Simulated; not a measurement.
TeRh:

```
Te Rh
1.0
     3.99000    0.00000    0.00000
    -1.99500    3.45544    0.00000
     0.00000    0.00000    5.66000
Te Rh
2 2
Direct
  0.66667 0.33333 0.75000
  0.33333 0.66667 0.25000
  0.00000 0.00000 0.50000
  0.00000 0.00000 0.00000
```

| Item | Value |
| --- | --- |
| Program | unnamed code |
| Task | single point |
| Functional | PBEsol |
| Potentials or basis | built-in PAW |
| Cutoff | 420 eV (not typed: the program's choice for these potentials) |
| k mesh | 8 × 8 × 5 |
| Occupations | fermi-dirac, width 0.05 eV |
| Spin | no spin polarisation |

On this cell: pressure -0.2 GPa; largest force under 0.003 eV/Å; band gap on the k mesh none (metal or under the smearing width).

The same run follows on a disturbed copy (atoms moved at random, drawn with an rms of 0.05 Å):

```
Te Rh
1.0
     3.99000    0.00000    0.00000
    -1.99500    3.45544    0.00000
     0.00000    0.00000    5.66000
Te Rh
2 2
Direct
  0.67309 0.33219 0.74901
  0.32875 0.65801 0.25409
  0.00182 0.00024 0.49511
  0.99266 0.98475 0.99777
```

Task: What does the disturbed cell give?

Result: The energy (extrapolated to zero smearing) moves by +3.2 meV/atom; pressure -0.1 GPa; largest force 0.295 eV/Å; band gap on the k mesh none (metal or under the smearing width).

Forces in eV/Å, atoms in the order of the input:
```
Te  -0.178 -0.184  0.024
Te   0.086  0.108 -0.261
Rh   0.039 -0.044  0.232
Rh   0.053  0.120  0.005
```

Stress tensor (GPa, compression positive):
```
 0.16 -0.38 -0.03
-0.38  1.08  0.03
-0.03  0.03 -1.46
```

Caveats: the PAW data sets come from PBE, with cores solved anew for the run's functional, which leaves a small shift of forces and pressure.

Time and hardware: of two timed runs behind this (PBEsol single point; inputs of 4 atoms), the shorter took 3.7 s of wall time and the longer 21 s, on one thread of Intel Xeon at 2.3 GHz. Launch command: `dft run input.yaml --threads 1 --pin off --max-ram 3584MiB --backend cpu --events-out ev --progress --plain --runs-dir out`. The hosts were shared, so the times are rough. The program was a development build.
